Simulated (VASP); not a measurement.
# RbCl (Pm-3m) in VASP: a series of runs

Runs on RbCl. Level: PBE. Tasks: single point, relaxation of cell and atoms.

Everything below comes from runs of VASP 6.6.1. Logs are shortened: lines on timing, memory, paths and dates and some standing lists are left out, and cuts for length are marked.

**1. Starting point**

It takes space group Pm-3m (No. 221, cubic). Conventional cell: a = 3.998 Å, b = 3.998 Å, c = 3.998 Å, α = 90.00°, β = 90.00°, γ = 90.00°. Around Rb (site symmetry m-3m) lie 8 Cl at 3.46 Å. Cl (site symmetry m-3m) has 8 Rb at 3.46 Å as nearest neighbours.

Measurements of this composition are mostly on another form, of space group No. 225.

**2. Single point, PBE**

File INCAR:

```
PREC = Accurate ; ENCUT = 520
EDIFF = 1E-6 ; ISMEAR = 0
SIGMA = 0.02 ; LREAL = False
LASPH = True ; NELM = 80
ALGO = Normal ; ISIF = 2
LWAVE = False ; LCHARG = False
GGA = PE ; NBANDS = 15
```

File KPOINTS:

```
Automatic mesh
0
Gamma
  6 6 6
```

File POSCAR:

```
RbCl
1.0
    3.9984791272      0.0000000000      0.0000000000
    0.0000000000      3.9984791272      0.0000000000
    0.0000000000      0.0000000000      3.9984791272
Rb Cl
1 1
Direct
    0.0000000000      0.0000000000      0.0000000000
    0.5000000000      0.5000000000      0.5000000000
```

Potentials or basis: VASP PAW PBE potentials, release 64 (Rb_sv, Cl).

On the command line:

```bash
> cat potpaw_PBE.64/Rb_sv/POTCAR potpaw_PBE.64/Cl/POTCAR > POTCAR
> mpirun -np 1 vasp_std > vasp.out
```

OUTCAR:

```text
PREC = Accurate
   ENCUT = 520
   EDIFF = 1E-6
   ISMEAR = 0
   LREAL = False
   LASPH = True
   NELM = 80
   ISIF = 2
   GGA = PE

 ion  position               nearest neighbor table
   1  0.000  0.000  0.000-   2 3.46   2 3.46   2 3.46   2 3.46   2 3.46   2 3.46   2 3.46   2 3.46

   2  0.500  0.500  0.500-   1 3.46   1 3.46   1 3.46   1 3.46   1 3.46   1 3.46   1 3.46   1 3.46

  LATTYP: Found a simple cubic cell.
 ALAT       =     3.9984791272

  Lattice vectors:

 A1 = (   3.9984791272,   0.0000000000,   0.0000000000)
 A2 = (   0.0000000000,   3.9984791272,   0.0000000000)
 A3 = (   0.0000000000,   0.0000000000,   3.9984791272)

Analysis of symmetry for initial positions (statically):
=====================================================================
 Subroutine PRICEL returns:
 Original cell was already a primitive cell.

 Routine SETGRP: Setting up the symmetry group for a
 simple cubic supercell.

 Subroutine GETGRP returns: Found 48 space group operations
 (whereof 48 operations were pure point group operations)
 out of a pool of 48 trial point group operations.

The static configuration has the point symmetry O_h .

Analysis of symmetry for dynamics (positions and initial velocities):
=====================================================================
 Subroutine PRICEL returns:
 Original cell was already a primitive cell.

 Routine SETGRP: Setting up the symmetry group for a
 simple cubic supercell.

 Subroutine GETGRP returns: Found 48 space group operations
 (whereof 48 operations were pure point group operations)
 out of a pool of 48 trial point group operations.

The dynamic configuration has the point symmetry O_h .

 Subroutine INISYM returns: Found 48 space group operations
 (whereof 48 operations are pure point group operations),
 and found     1 'primitive' translations

----------------------------------------------------------------------------------------

                                     Primitive cell

  volume of cell :      63.9270

  direct lattice vectors                    reciprocal lattice vectors
     3.998479127  0.000000000  0.000000000     0.250095091  0.000000000  0.000000000
     0.000000000  3.998479127  0.000000000     0.000000000  0.250095091  0.000000000
     0.000000000  0.000000000  3.998479127     0.000000000  0.000000000  0.250095091

  length of vectors
     3.998479127  3.998479127  3.998479127     0.250095091  0.250095091  0.250095091

  position of ions in fractional coordinates (direct lattice)
     0.000000000  0.000000000  0.000000000
     0.500000000  0.500000000  0.500000000

  ion indices of the primitive-cell ions
   primitive index   ion index
                 1           1
                 2           2

----------------------------------------------------------------------------------------

 KPOINTS: Automatic mesh

Automatic generation of k-mesh.
 Grid dimensions read from file:
 generate k-points for:    6    6    6

 Generating k-lattice:

  Cartesian coordinates                     Fractional coordinates (reciprocal lattice)
     0.041682515  0.000000000  0.000000000     0.166666667  0.000000000  0.000000000
     0.000000000  0.041682515  0.000000000     0.000000000  0.166666667  0.000000000
     0.000000000  0.000000000  0.041682515     0.000000000  0.000000000  0.166666667

  Length of vectors
     0.041682515  0.041682515  0.041682515

  Shift w.r.t. Gamma in fractional coordinates (k-lattice)
     0.000000000  0.000000000  0.000000000

 Subroutine IBZKPT returns following result:
 ===========================================

 Found     20 irreducible k-points:

 Following reciprocal coordinates:
            Coordinates               Weight
  0.000000  0.000000  0.000000      1.000000
  0.166667  0.000000  0.000000      6.000000
  0.333333  0.000000  0.000000      6.000000
  0.500000  0.000000  0.000000      3.000000
  0.166667  0.166667  0.000000     12.000000
  0.333333  0.166667  0.000000     24.000000
[... 12 lines left out ...]
  0.500000  0.500000  0.333333      6.000000
  0.500000  0.500000  0.500000      1.000000
   k-points           NKPTS =     20   k-points in BZ     NKDIM =     20   number of bands    NBANDS=     15
   number of dos      NEDOS =    301   number of ions     NIONS =      2
   total plane-waves  NPLWV =  27000
   dimension x,y,z NGX =    30 NGY =   30 NGZ =   30
   dimension x,y,z NGXF=    60 NGYF=   60 NGZF=   60
   ions per type =               1   1
   NGX,Y,Z   is equivalent  to a cutoff of  12.47, 12.47, 12.47 a.u.
   NGXF,Y,Z  is equivalent  to a cutoff of  24.95, 24.95, 24.95 a.u.
 SYSTEM =  unknown system
   PREC   = accura    normal or accurate (medium, high low for compatibility)
   ISTART =      0    job   : 0-new  1-cont  2-samecut
   ICHARG =      2    charge: 1-file 2-atom 10-const
   ISPIN  =      1    spin polarized calculation?
   LNONCOLLINEAR =      F non collinear calculations
   LSORBIT =      F    spin-orbit coupling
   LASPH  =      T    aspherical Exc in radial PAW
   ENCUT  =  520.0 eV  38.22 Ry    6.18 a.u.   7.43  7.43  7.43*2*pi/ulx,y,z
   NELM   =     80;   NELMIN=  2; NELMDL= -5     # of ELM steps
   EDIFF  = 0.1E-05   stopping-criterion for ELM
   LREAL  =      F    real-space projection
   EDIFFG = 0.1E-04   stopping-criterion for IOM
   NSW    =      0    number of steps for IOM
   IBRION =     -1    ionic relax: 0-MD 1-quasi-New 2-CG
   NFREE  =      0    steps in history (QN), initial steepest desc. (CG)
   ISIF   =      2    stress and relaxation
   ISYM   =      2    0-nonsym 1-usesym 2-fastsym
   POTIM  = 0.5000    time-step for ionic-motion
   TEBEG  =    0.0;   TEEND  =   0.0 temperature during run
   PSTRESS=    0.0 pullay stress
   NELECT =      16.0000    total number of electrons
   NUPDOWN=      -1.0000    fix difference up-down
   EMIN   =  10.00;   EMAX   =-10.00  energy-range for DOS
   EFERMI =   0.00;   METHOD = LEGACY
   ISMEAR =     0;   SIGMA  =   0.02  broadening in eV -4-tet -1-fermi 0-gaus
   EFERMI_NEDOS =   21; number of points for ismear=-14 and -15
   IALGO  =     38    algorithm
   IMIX   =      4    mixing-type and parameters
     AMIX     =   0.40;   BMIX     =  1.00
     AMIX_MAG =   1.60;   BMIX_MAG =  1.00
  volume/ion in A,a.u.               =      31.96       215.70
  Fermi-wavevector in a.u.,A,eV,Ry     =   1.031700  1.949630 14.482101  1.064404
  Thomas-Fermi vector in A             =   2.165861
   LORBIT       =      0    0 simple, 1 ext, 2 COOP (PROOUT), +10 PAW based schemes
   GGA     = PE    functional components
   LHFCALC =     F    Hartree Fock is set to
   AEXX    =    0.0000 exact exchange contribution
   IVDW    =     0    specifies the selected vdW correction
   LEPSILON=     F    determine dielectric tensor
   LRPA    =     F    only Hartree local field effects (RPA)
 non-spin polarized calculation
 Gauss-broadening in eV      SIGMA  =   0.02
  energy-cutoff  :      520.00
  volume of cell :       63.93
 maximum number of plane-waves:      1750
 NGX is ok and might be reduce to    30
   NGX = 15   NGY = 15   NGZ = 15

 number of electron      15.9999998 magnetization

 Free energy of the ion-electron system (eV)
  ---------------------------------------------------
  ext. energy  EPLUGINS =         0.00000000
  ---------------------------------------------------
  free energy    TOTEN  =        -6.55325704 eV

  energy without entropy =       -6.55325704  energy(sigma->0) =       -6.55325704

 E-fermi :  -0.7662     XC(G=0):  -7.9525

 val. band max:       -0.9623484504   @ k =   0.5000   0.5000   0.0000
 cond. band min:       3.8014136667   @ k =   0.0000   0.0000   0.0000
 fundamental gap:      4.7637621172
 Fermi energy:        -0.7662330632

 k-point     1 :       0.0000    0.0000    0.0000
  band No.  band energies     occupation
      1     -25.5986      2.00000
      2     -13.2869      2.00000
      3      -9.5312      2.00000
      4      -9.5312      2.00000
      5      -9.5312      2.00000
      6      -1.0594      2.00000
      7      -1.0594      2.00000
      8      -1.0594      2.00000
      9       3.8014      0.00000
     10       5.3086      0.00000
     11       5.3086      0.00000
     12       9.8620      0.00000
     13       9.8620      0.00000
     14       9.8620      0.00000
     15      12.7748      0.00000

 k-point     2 :       0.1667    0.0000    0.0000
  band No.  band energies     occupation
      1     -25.5913      2.00000
      2     -13.2890      2.00000
      3      -9.5865      2.00000
      4      -9.5168      2.00000
      5      -9.5168      2.00000
      6      -1.4577      2.00000
      7      -1.0801      2.00000
      8      -1.0801      2.00000
      9       4.4198      0.00000
     10       5.5208      0.00000
     11       5.8583      0.00000
     12       9.6946      0.00000
     13       9.6946      0.00000
     14      10.0244      0.00000
     15      11.5330      0.00000

 k-point     3 :       0.3333    0.0000    0.0000
  band No.  band energies     occupation
      1     -25.5767      2.00000
      2     -13.2961      2.00000
      3      -9.6857      2.00000
      4      -9.4877      2.00000
      5      -9.4877      2.00000
      6      -2.1010      2.00000
      7      -1.1233      2.00000
      8      -1.1233      2.00000
      9       5.7704      0.00000
     10       6.0958      0.00000
     11       6.9412      0.00000
     12       9.5141      0.00000
     13       9.5141      0.00000
     14       9.7743      0.00000
     15      10.4278      0.00000
[... 271 lines left out ...]
 k-point    19 :       0.5000    0.5000    0.3333
  band No.  band energies     occupation
      1     -25.5236      2.00000
      2     -13.0403      2.00000
      3      -9.8417      2.00000
      4      -9.8417      2.00000
      5      -9.7235      2.00000
      6      -1.9977      2.00000
      7      -1.9977      2.00000
      8      -1.8355      2.00000
      9       7.3196      0.00000
     10       7.8584      0.00000
     11       8.0213      0.00000
     12       8.0213      0.00000
     13       9.3189      0.00000
     14       9.3189      0.00000
     15      12.1046      0.00000

 k-point    20 :       0.5000    0.5000    0.5000
  band No.  band energies     occupation
      1     -25.5172      2.00000
      2     -13.0148      2.00000
      3      -9.8157      2.00000
      4      -9.8157      2.00000
      5      -9.8157      2.00000
      6      -2.0765      2.00000
      7      -2.0765      2.00000
      8      -2.0765      2.00000
      9       8.5147      0.00000
     10       8.5147      0.00000
     11       8.5147      0.00000
     12       8.5505      0.00000
     13       8.5505      0.00000
     14       8.5505      0.00000
     15      12.1211      0.00000

------------------------ aborting loop because EDIFF is reached ----------------------------------------

  FORCE on cell =-STRESS in cart. coord.  units (eV):
  Direction    XX          YY          ZZ          XY          YZ          ZX
  --------------------------------------------------------------------------------------
  -------------------------------------------------------------------------------------
  Total        0.0158990      0.0158990      0.0158990     -0.0000000     -0.0000000     -0.0000000
  in kB        0.3984709      0.3984709      0.3984709     -0.0000000     -0.0000000     -0.0000000
  external PRESSURE =       0.3984709 kB  Pullay stress =       0.0000000 kB

 VOLUME and BASIS-vectors are now :
 -----------------------------------------------------------------------------
  energy-cutoff  :      520.00
  volume of cell :       63.93
      direct lattice vectors                 reciprocal lattice vectors
     3.998479127  0.000000000  0.000000000     0.250095091  0.000000000  0.000000000
     0.000000000  3.998479127  0.000000000     0.000000000  0.250095091  0.000000000
     0.000000000  0.000000000  3.998479127     0.000000000  0.000000000  0.250095091

 POSITION                                       TOTAL-FORCE (eV/Angst)
 -----------------------------------------------------------------------------------
      0.00000      0.00000      0.00000         0.000000      0.000000      0.000000
      1.99924      1.99924      1.99924         0.000000      0.000000      0.000000
 -----------------------------------------------------------------------------------
    total drift:                                0.000000      0.000000     -0.000000

  FREE ENERGIE OF THE ION-ELECTRON SYSTEM (eV)
  ---------------------------------------------------
  free  energy   TOTEN  =        -6.5532570409 eV

  energy  without entropy=       -6.5532570409  energy(sigma->0) =       -6.55325704
```

Run time: 11 s. Hardware: 1 thread of Intel Xeon Platinum 8488C (Sapphire Rapids), shared host; peak memory 0.16 GiB.

What came out:

```yaml
Free_energy: -6.5533 eV
Pressure: 0.0 GPa
Band_gap_on_the_k_mesh: 4.76 eV, indirect (least direct gap 4.86 eV)
```

A k mesh can miss the band edges. A hybrid or GW would open this gap; PBE tends to underestimate it.

**3. Relaxation of cell and atoms, PBE**

This run uses another cell than the first one, of 30.49 Å³/atom, 0.954 times its volume.

File INCAR:

```
PREC     = Accurate       # precision mode
ENCUT    = 600            # plane-wave cutoff, eV
EDIFF    = 1E-7           # SCF threshold, eV
ISMEAR   = 0              # smearing method
SIGMA    = 0.02           # smearing width, eV
LREAL    = False          # projectors in reciprocal space
LASPH    = True           # aspherical terms in the spheres
NELM     = 100            # most SCF steps
ALGO     = Normal         # electronic algorithm
ISIF     = 3              # what is computed and relaxed
LWAVE    = False          # write WAVECAR
LCHARG   = False          # write CHGCAR
GGA      = PE             # functional
IBRION   = 2              # ionic algorithm
NSW      = 100            # ionic steps
EDIFFG   = -0.005         # ionic threshold
```

KPOINTS is that of step 2.

File POSCAR:

```
RbCl
1.0
    3.9359705100      0.0000000000      0.0000000000
    0.0000000000      3.9359705100      0.0000000000
    0.0000000000      0.0000000000      3.9359705100
Rb Cl
1 1
Direct
    0.0000000000      0.0000000000      0.0000000000
    0.5000000000      0.5000000000      0.5000000000
```

Potentials or basis: VASP PAW PBE potentials, release 64 (Rb_sv, Cl).

On the command line:

```bash
> cat potpaw_PBE.64/Rb_sv/POTCAR potpaw_PBE.64/Cl/POTCAR > POTCAR
> mpirun -np 1 vasp_std > vasp.out
```

Run time: 31 s. Hardware: 1 thread of Intel Xeon Platinum 8488C (Sapphire Rapids), shared host; peak memory 0.19 GiB.

Results (log left out):

* Free energy: -6.5534 eV
* Relaxed volume: 32.11 Å³/atom
* Relaxed cell: a = 4.004 Å, b = 4.004 Å, c = 4.004 Å, α = 90.00°, β = 90.00°, γ = 90.00°
* Space group after relaxing (to 0.05 Å): Pm-3m (No. 221)
* Energy gained by relaxing: 4.7 meV/atom
* Ionic steps: 4
* Pressure after relaxing: 0.0 GPa
* Band gap on the k mesh: 4.75 eV, indirect (least direct gap 4.84 eV)

The path:
```
step  energy change (eV)  largest force (eV/Å)  pressure (GPa)  volume (Å³)
   1              0.0000                0.0000            0.97        60.98
   2             -0.0072                0.0000            0.44        62.62
   3             -0.0093                0.0000           -0.05        64.39
   4             -0.0093                0.0000            0.00        64.21
```

Final structure:
```yaml
crystal:
  lattice:
    - [4.00444, 0.00000, 0.00000]
    - [0.00000, 4.00444, 0.00000]
    - [0.00000, 0.00000, 4.00444]
  atoms:
    - { symbol: Rb, position: [0.00000, 0.00000, 0.00000] }
    - { symbol: Cl, position: [0.50000, 0.50000, 0.50000] }
```

Levels at points of the mesh, in eV from the valence-band top:
| k point | band 6 | band 7 | band 8 | band 9 | band 10 | band 11 |
| --- | --- | --- | --- | --- | --- | --- |
| (0.00, 0.00, 0.00) | -0.10 | -0.10 | -0.10 | 4.75 | 6.27 | 6.27 |
| (0.50, 0.00, 0.00) | -1.40 | -0.18 | -0.18 | 7.53 | 7.84 | 8.05 |
| (0.50, 0.50, 0.00) | -0.80 | -0.80 | 0.00 | 6.15 | 6.87 | 8.80 |
| (0.50, 0.50, 0.50) | -1.11 | -1.11 | -1.11 | 9.46 | 9.46 | 9.46 |

A k mesh can miss the band edges. PBE gaps usually lie below the measured ones, often by a third to a half.

(Continued in part 2 of 2.)
